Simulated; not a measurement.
# RbCl: further runs on the relaxed cell

Aim: for RbCl, compute bands, density of states and charges and relax it again with other functionals.

Method: DFT PBE, scalar-relativistic, plane waves, PAW.

2 further runs of the same task are left out: 2 set aside as unsound or not needed.

### 1 The structure to begin with

It takes space group Pm-3m (No. 221, cubic). The conventional cell has a = 4.000 Å, b = 4.000 Å, c = 4.000 Å, α = 90.00°, β = 90.00°, γ = 90.00°. Rb (site symmetry m-3m) is surrounded by 8 Cl at 3.46 Å. Cl (site symmetry m-3m) is surrounded by 8 Rb at 3.46 Å.

Structure file:

```cif
data_structure
_symmetry_space_group_name_H-M 'P 1'
_symmetry_Int_Tables_number 1
_cell_length_a 4.0004
_cell_length_b 4.0004
_cell_length_c 4.0004
_cell_angle_alpha 90.000
_cell_angle_beta 90.000
_cell_angle_gamma 90.000
_cell_volume 64.02
loop_
_atom_site_label
_atom_site_type_symbol
_atom_site_fract_x
_atom_site_fract_y
_atom_site_fract_z
_atom_site_occupancy
Rb1 Rb 0.00000 0.00000 0.00000 1
Cl1 Cl 0.50000 0.50000 0.50000 1
```

This cell was relaxed beforehand with the same method: volume 32.01 Å³/atom, gap on the mesh 4.76 eV.

### 2 Bands, states and charges

File input.yaml:

```yaml
crystal:
  lattice:
    - [4.0004256128, 0.0, 0.0]
    - [0.0, 4.0004256128, 0.0]
    - [0.0, 0.0, 4.0004256128]
  atoms:
    - { symbol: Rb, position: [0.0, 0.0, 0.0] }
    - { symbol: Cl, position: [0.5, 0.5, 0.5] }
basis:
  ecutwfc: 420
kpoints:
  mp_grid: { grid: [6, 6, 6] }
  band_path:
    path:
      - [[0.0, 0.0, 0.0], [0.0, 0.5, 0.0], [0.5, 0.5, 0.0], [0.0, 0.0, 0.0], [0.5, 0.5, 0.5], [0.0, 0.5, 0.0]]
      - [[0.5, 0.5, 0.5], [0.5, 0.5, 0.0]]
    npoints: 14
hamiltonian:
  xc: pbe
scf:
  occupations: { method: gaussian, width: 0.02 }
  n_extra_bands: 6
output:
  forces: true
  stress: true
  eigenvalues: true
  populations: true
  dos: { projected: true, de: 0.02, nscf_kmesh: { grid: [9, 9, 9] } }
  bader: true
  write_density: true
  write_potential: true
  elf: true
  volumetric_format: npy
```

The run is started by

```sh
$ dft run input.yaml --threads 1 --pin off --max-ram 2560MiB --backend cpu --events-out ev --progress --plain --runs-dir out
```

The log of the run:

```text
Warning: RAYON_NUM_THREADS=1 ignored (pool sized by the plan → 1); use --threads N
scf.n_extra_bands = 6 over 8 filled bands (N_el = 16.0): the run solves 14 bands
Engine: dft, aarch64-unknown-linux-gnu
Pseudopotentials: kind: paw
Pseudopotential: Rb, paw, valence charge 9, recommended cutoff 420 eV (normal), Rb.paw
Pseudopotential: Cl, paw, valence charge 7, recommended cutoff 420 eV (normal), Cl.paw
Functional definition: PBE
  parameter kappa = 0.804
  parameter beta = 0.06672455060314922
  exchange = pbe_x(kappa = kappa, mu = beta*pi^2/3)
  correlation = pbe_c(beta = beta)
Crystal: 2 atoms, lattice volume = 64.020 Å³
Basis set: ecut = 420 eV, 1237 PW (Γ), exchange–correlation on 54×54×54 points (8 copies of the dense FFT grid, shifted against one another)
Bands: 14, of which v1, the nominal top of the filled ones, is band 8 counted from 1 (7 counted from 0)
Symmetry: 48 space group operations
Space group: Pm-3m (ITA 221), of the structure as read, at distance tolerance 4.0e-5 Å
k-points: 20 of 216
Non-local potential: Rb, projectors of the file, l = 0: 3, l = 1: 2, l = 2: 2
Non-local potential: Cl, projectors of the file, l = 0: 2, l = 1: 2, l = 2: 2
PAW form: soft (Blöchl's): semilocal exchange-correlation on the pseudo side does not see the compensation charge
PAW one-centre angular grid: Rb, 110 points (default); XC on 64 Gauss nodes
PAW one-centre angular grid: Cl, 110 points (default); XC on 64 Gauss nodes
Initial density: superposition of atomic densities (neutral atoms: chi_scale 0, normalization atom), corrected by the library's trained network
Initial wavefunctions: pseudopotential atomic-orbital guess
Functional: x = pbe(κ = 0.804, μ = 0.2195149727645171), c = pbe(β = 0.06672455060314922)
SCF iter   1: F=—  HF=-4350.642228 eV  |F-HF|=—  |Δ(HF+E_count)|=         —  Δρ=3.63e-4  dr2=1.11e-4  ethr=1.77e-3  ⟨swp⟩=9.1  Hψ=2001  notcnv=0
preconditioner: auto → none  [insulator: Δε(μ)=4.755 eV  Ē_g=14.506 eV  σ=0.020 eV  W_gap=1.00  n_scr=6 (ndim 8)  ℏωp=17.4 eV  f_vac=0.000  D(μ)=0.00/eV (n_scr^D=0)  ε∞_Penn≈2.4]
SCF iter   2: F=—  HF=-4350.642541 eV  |F-HF|=—  |Δ(HF+E_count)|=   3.13e-4  Δρ=1.28e-4  dr2=6.73e-6  ethr=6.95e-7  ⟨swp⟩=3.2  Hψ=795  notcnv=0  defer=24
SCF iter   3: F=—  HF=-4350.642553 eV  |F-HF|=—  |Δ(HF+E_count)|=   1.22e-5  Δρ=6.49e-5  dr2=1.73e-6  ethr=4.21e-8  ⟨swp⟩=2.0  Hψ=384  notcnv=0  defer=24
SCF iter   4: F=—  HF=-4350.642564 eV  |F-HF|=—  |Δ(HF+E_count)|=   1.02e-5  Δρ=2.81e-5  dr2=3.61e-7  ethr=1.08e-8  ⟨swp⟩=2.0  Hψ=386  notcnv=0  defer=24
iter 5 did not close the SCF: its close was put off for the readings that it lacked (scf_convergence_deferred on its scf_iter line)
SCF iter   5: F=-4350.642566 eV  HF=-4350.642566 eV  |F-HF|=9.09e-8  |Δ(HF+E_count)|=   2.05e-6  Δρ=6.79e-6  dr2=2.20e-8  ethr=2.26e-9  ⟨swp⟩=2.0  Hψ=391  notcnv=0  defer=24
SCF iter   6: F=-4350.642566 eV  HF=-4350.642566 eV  |F-HF|=1.57e-9  |Δ(HF+E_count)|=   1.01e-7  Δρ=1.72e-6  dr2=1.08e-9  ethr=1.37e-10  ⟨swp⟩=9.9  Hψ=1881  notcnv=0
SCF 1 converged in 6 iterations: F = -4350.642566 eV  dr2 = 1.08e-9
NSCF: frozen V_eff on 86 k-points
NSCF: frozen V_eff on 35 k-points
SCF converged after 6 iterations
Free energy (F): -4350.642566 eV
Harris-Foulkes:  -4350.642566 eV  (|F-HF|=1.57e-9)
Internal energy: -4350.642566 eV  (E = F + TS)
E sigma→0 (E₀):  -4350.642566 eV
Fermi energy:    4.617790 eV
--- Per-component energies (eV) ---
  E_band       = -93.628739
  E_kinetic    = 354.393107
  E_local      = -734.155499  (includes V_loc(G=0)·N_el)
  E_nonlocal   = 201.470903
  E_hartree    = 189.377102
  E_xc         = -238.736930
  E_vxc        = -260.248491  (∫ρ·V_xc dr)
  E_paw        = -3277.295457  (= ΣΔE_a)
  E_vpaw       = -33.843479  (= ΣTr[D̂ρ^β])
  E_aug_tail   = 0.000088  (compensation charges beyond the density's cutoff)
  E_ewald      = -845.695880
  E_smearing   = -0.000000  (= −TS)
  E_closure    = -0.000000  (closes the sum)
  Σ components = -4350.642566   (vs F -4350.642566, Δ=0.00e0)
--- Forces (eV/Å), atoms counted from 1 ---
  atom   1  Rb    -0.00000000     0.00000000     0.00000000
  atom   2  Cl     0.00000000    -0.00000000    -0.00000000
  max |Σ_I F_I| component: 1.41e-30 eV/Å
--- Stress (GPa, compression-positive) ---
        0.017216       0.000000       0.000000
        0.000000       0.017216       0.000000
        0.000000       0.000000       0.017216
  P = ⅓ Tr σ = 0.0172 GPa (0.172 kbar)
--- Band table (eV; the first three rows and the last of 20) ---
  k-point 0: bands = ["-22.4048", "-10.0829", "-6.3343", "-6.3343", "-6.3343", "2.1421", "2.1421", "2.1421", "6.9972", "8.5063", "8.5063", "13.0282", "13.0282", "13.0282"]
  k-point 1: bands = ["-22.3976", "-10.0851", "-6.3894", "-6.3200", "-6.3200", "1.7451", "2.1217", "2.1217", "7.6149", "8.7178", "9.0530", "12.8646", "12.8646", "13.1920"]
  k-point 2: bands = ["-22.3831", "-10.0921", "-6.4883", "-6.2911", "-6.2911", "1.1040", "2.0794", "2.0794", "8.9643", "9.2933", "10.1320", "12.6957", "12.6957", "12.8861"]
  k-point 19: bands = ["-22.3240", "-9.8124", "-6.6174", "-6.6174", "-6.6174", "1.1288", "1.1288", "1.1288", "11.6765", "11.6765", "11.6765", "11.7451", "11.7451", "11.7451"]
--- Löwdin populations: 2 sites ---
  site symbol       q [e]
     0     Rb      8.2251
     1     Cl      7.7128
  spilling = 0.003880 (of n_electrons = 16.000000)
--- Bader charges: 2 sites ---
  site symbol  charge [e]  shift [e]
     0     Rb      0.8444     0.0000
     1     Cl     -0.8444     0.0000
  estimated error of the sums over rays = 8.2e-5 e
```

Wall time 11 s (1 thread of an Arm CPU, shared host); peak memory 0.29 GiB.

Site by site:

```tsv
atom	Löwdin electrons	Bader charge (e)	Bader volume (Å³)
Rb1	8.23	+0.84	28.1
Cl2	7.71	-0.84	35.9
```

bands.tsv at the labelled points (eV, zero at the valence-band top; the bands nearest the gap):

```
point  band 6  band 7  band 8  band 9  band 10  band 11  band 12
    Γ   -0.10   -0.10   -0.10    4.76     6.27     6.27    10.79
    X   -1.41   -0.18   -0.18    7.54     7.86     8.06     9.75
    M   -0.80   -0.80    0.00    6.15     6.87     8.79     8.79
    Γ   -0.10   -0.10   -0.10    4.76     6.27     6.27    10.79
    R   -1.11   -1.11   -1.11    9.44     9.44     9.44     9.51
    X   -1.41   -0.18   -0.18    7.54     7.86     8.06     9.75
    R   -1.11   -1.11   -1.11    9.44     9.44     9.44     9.51
    M   -0.80   -0.80    0.00    6.15     6.87     8.79     8.79
```

Highest filled and lowest empty level along the path:

```
distance (1/Å)  highest filled (eV)  lowest empty (eV)
          0.00                -0.10               4.76
          0.22                -0.11               5.22
          0.45                -0.15               6.31
          0.67                -0.18               7.42
          0.90                -0.17               7.54
          1.12                -0.11               7.04
          1.35                -0.04               6.41
          1.57                 0.00               6.15
          1.89                -0.06               6.54
          2.21                -0.12               6.29
          2.52                -0.10               5.00
          2.88                -0.15               5.11
          3.26                -0.48               6.95
          3.65                -0.78               8.10
          4.04                -1.11               9.44
          4.36                -0.82               8.24
          4.68                -0.34               7.62
          4.99                -0.19               7.60
          5.21                -1.10               9.33
          5.43                -0.84               8.14
          5.66                -0.36               6.83
          5.88                -0.02               6.18
```

Counts of states by energy window (eV from the valence-band top), total and by projection:

| from | to | total | Rb 5s | Cl 3p |
| --- | --- | --- | --- | --- |
| -7 | -6 | 0.00 | 0.00 | 0.00 |
| -6 | -5 | 0.00 | 0.00 | 0.00 |
| -5 | -4 | 0.00 | 0.00 | 0.00 |
| -4 | -3 | 0.00 | 0.00 | 0.00 |
| -3 | -2 | 0.00 | 0.00 | 0.00 |
| -2 | -1 | 0.68 | 0.05 | 0.61 |
| -1 | 0 | 5.31 | 0.08 | 5.13 |
| 0 | 1 | 0.01 | 0.00 | 0.01 |
| 1 | 2 | 0.00 | 0.00 | 0.00 |
| 2 | 3 | 0.00 | 0.00 | 0.00 |
| 3 | 4 | 0.00 | 0.00 | 0.00 |
| 4 | 5 | 0.00 | 0.00 | 0.00 |
| 5 | 6 | 0.12 | 0.09 | 0.01 |
| 6 | 7 | 1.13 | 0.51 | 0.05 |
| 7 | 8 | 2.67 | 0.51 | 0.05 |
| 8 | 9 | 2.15 | 0.12 | 0.02 |

The solved bands begin to run out at 9.3 eV, so nothing above is shown.

Below -7 eV lie 10 or so more states.

Density in a lattice plane of the grid's cell (edges 4.00 and 4.00 Å, at 0.000 of the third edge), which holds Rb.

Ten even steps from ' ' (0.01 e/Å³) to '@' (2.08 e/Å³):
```
**##@@@@##++::..                  ..::++##@@@@##
@@@@@@%%**==::                      ::==**%%@@@@
@@@@%%**==::..                      ..::==**%%@@
**++==--::..                          ..::--==++
::::::....                              ....::::
....                                          ..
                                                
                                                
                                                
                                                
                                                
                                                
                                                
....                                          ..
::::::....                              ....::::
**++==--::..                          ..::--==++
@@@@%%**==::..                      ..::==**%%@@
@@@@@@%%**==::                      ::==**%%@@@@
**##@@@@##++::..                  ..::++##@@@@##
==**%%@@%%++::..                  ..::++%%@@%%**
```
Columns run along the first of these edges and rows up along the second, over one cell in 24 and 20 even steps from the bottom left corner. Atoms in the plane (fractional): Rb at (0.00, 0.00).

ELF in the same plane.

Values, 12 rows by 12 columns:
```
0.37 0.67 0.87 0.81 0.40 0.04 0.01 0.04 0.40 0.81 0.87 0.67
0.84 0.87 0.85 0.64 0.16 0.02 0.01 0.02 0.16 0.64 0.85 0.87
0.84 0.81 0.64 0.26 0.03 0.01 0.01 0.01 0.03 0.26 0.64 0.81
0.51 0.40 0.16 0.03 0.01 0.02 0.02 0.02 0.01 0.03 0.16 0.40
0.06 0.04 0.02 0.01 0.02 0.02 0.02 0.02 0.02 0.01 0.02 0.04
0.01 0.01 0.01 0.01 0.02 0.02 0.03 0.02 0.02 0.01 0.01 0.01
0.06 0.04 0.02 0.01 0.02 0.02 0.02 0.02 0.02 0.01 0.02 0.04
0.51 0.40 0.16 0.03 0.01 0.02 0.02 0.02 0.01 0.03 0.16 0.40
0.84 0.81 0.64 0.26 0.03 0.01 0.01 0.01 0.03 0.26 0.64 0.81
0.84 0.87 0.85 0.64 0.16 0.02 0.01 0.02 0.16 0.64 0.85 0.87
0.37 0.67 0.87 0.81 0.40 0.04 0.01 0.04 0.40 0.81 0.87 0.67
0.01 0.37 0.84 0.84 0.51 0.06 0.01 0.06 0.51 0.84 0.84 0.37
```
Columns run along the first of these edges and rows up along the second, over one cell in 12 and 12 even steps from the bottom left corner. Atoms in the plane (fractional): Rb at (0.00, 0.00).

Both are smooth fields of the valence electrons: close to the nuclei they are not physical.

Outside the cores ELF peaks at 0.87 in the shell around Cl, 0.8 Å from Cl.

[end of part 1 of 4]
